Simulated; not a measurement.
InTe:

```xyz
2
Lattice="0.0000 3.0800 3.0800 3.0800 0.0000 3.0800 3.0800 3.0800 0.0000" Properties=species:S:1:pos:R:3 pbc="T T T"
Te    3.0800    3.0800    3.0800
In    0.0000    0.0000    0.0000
```

Base run:

* Program: an electronic-structure code
* Functional: revPBE
* Potentials or basis: built-in PAW
* Cutoff: 420 eV (not typed: the program's choice for these potentials)
* k mesh: 8 × 8 × 8
* Occupations: fermi-dirac, width 0.05 eV
* Spin: no spin polarisation

Its results: band gap on the k mesh none (metal or under the smearing width); pressure 4.2 GPa.

**Question.** The run is repeated on the same cell with these changes: functional from revPBE to LDA; spin from no spin polarisation to spin-orbit coupling, no magnetisation; potential files from those of the base run to others of the same set. What comes out?

**Answer.** Band gap on the k mesh none (metal or under the smearing width); pressure -1.2 GPa.

Several settings changed at once, so the effect can't be laid on one alone.

Caveats: the PAW data sets come from PBE, with cores solved anew for the run's functional, which leaves a small shift of forces and pressure; spin-orbit coupling is left out, which moves the levels of the heavy elements (some runs).

Wall time of the runs with 2 atoms in the input: revPBE band structure, 3.1 s; LDA band structure with spin-orbit coupling, 31 s. They ran on 2 threads of Arm Neoverse V2. This isn't a like-for-like benchmark. The hosts were shared with other jobs. The program was a development build.
